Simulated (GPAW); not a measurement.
YNiC2: single point with PBEsol

The system is YNiC2.

```
Y Ni C
1.0
     3.61052    0.00000    0.00000
     0.00000    2.24280    2.99123
     0.00000   -2.24280    2.99123
Y Ni C
1 1 2
Direct
  0.00000 0.00314 0.00314
  0.50000 0.61343 0.61343
  0.50000 0.15059 0.45584
  0.50000 0.45584 0.15059
```

The cell is a database's computed one.

```yaml
Program: GPAW 26.7.0
Task: single point
Functional: PBEsol
Potentials_or_basis: PAW data sets generated in the run's folder for this functional
Cutoff: 600 eV
Basis: pw
k_mesh: 6 × 6 × 6
Occupations: fermi-dirac, width 0.05 eV
Spin: collinear spin, ferromagnetic start
Starting_moments: "[0.0, 2.0, 0.0, 0.0] μB"
```

| Item | Value |
| --- | --- |
| Pressure | -3.0 GPa |
| Largest force | 0.189 eV/Å |
| Band gap on the k mesh | none (metal or under the smearing width) |
| Net moment | 0.00 μB per cell |

Forces on the atoms (eV/Å):
```
Y    0.000  0.000  0.008
Ni   0.000  0.000  0.131
C    0.000 -0.176 -0.070
C    0.000  0.176 -0.070
```

Stress tensor (GPa, compression positive):
```
-4.22  0.00  0.00
 0.00 -1.69  0.00
 0.00  0.00 -3.08
```

Levels at points of the mesh, in eV from the Fermi level:
Spin up:
| k point | band 14 | band 15 | band 16 | band 17 | band 18 | band 19 | band 20 | band 21 |
| --- | --- | --- | --- | --- | --- | --- | --- | --- |
| (0.00, 0.00, 0.00) | -2.70 | -2.37 | -2.08 | -1.23 | 0.42 | 0.45 | 1.86 | 3.53 |
| (0.00, 0.50, 0.00) | -2.94 | -2.64 | -2.07 | -1.59 | 0.16 | 1.29 | 2.49 | 3.52 |
| (0.00, 0.50, 0.50) | -3.47 | -3.22 | -2.27 | -1.16 | 1.41 | 1.70 | 2.83 | 3.70 |
| (0.50, 0.00, 0.00) | -2.73 | -2.65 | -1.85 | -0.70 | -0.67 | 0.09 | 1.74 | 3.79 |
| (0.50, 0.50, 0.00) | -2.73 | -2.63 | -1.91 | -1.49 | -1.00 | 2.54 | 2.76 | 4.43 |
| (0.50, 0.50, 0.50) | -3.17 | -2.26 | -1.78 | -1.61 | -0.72 | 1.91 | 4.34 | 4.95 |
Spin down:
| k point | band 13 | band 14 | band 15 | band 16 | band 17 | band 18 | band 19 | band 20 | band 21 | band 22 |
| --- | --- | --- | --- | --- | --- | --- | --- | --- | --- | --- |
| (0.00, 0.00, 0.00) | -3.55 | -2.70 | -2.37 | -2.08 | -1.23 | 0.42 | 0.45 | 1.86 | 3.53 | 3.70 |
| (0.00, 0.50, 0.00) | -3.95 | -2.94 | -2.64 | -2.07 | -1.59 | 0.16 | 1.29 | 2.49 | 3.52 | 3.99 |
| (0.00, 0.50, 0.50) | -3.68 | -3.47 | -3.22 | -2.27 | -1.16 | 1.41 | 1.70 | 2.83 | 3.70 | 4.14 |
| (0.50, 0.00, 0.00) | -3.23 | -2.73 | -2.65 | -1.85 | -0.70 | -0.67 | 0.09 | 1.74 | 3.79 | 4.39 |
| (0.50, 0.50, 0.00) | -3.97 | -2.73 | -2.63 | -1.91 | -1.49 | -1.00 | 2.54 | 2.76 | 4.43 | 5.13 |
| (0.50, 0.50, 0.50) | -3.80 | -3.17 | -2.26 | -1.78 | -1.61 | -0.72 | 1.91 | 4.34 | 4.95 | 5.31 |

Wall time 2.1 min on 1 thread of Arm Neoverse V2, on a shared host, peak memory 0.27 GiB.

Caveat: the cutoff is short for stress and forces, so pressures can be off by a GPa or more; the starting moments collapsed, and a magnetic state may lie lower; the stock nickel data set gives pressures a few GPa off other programs.
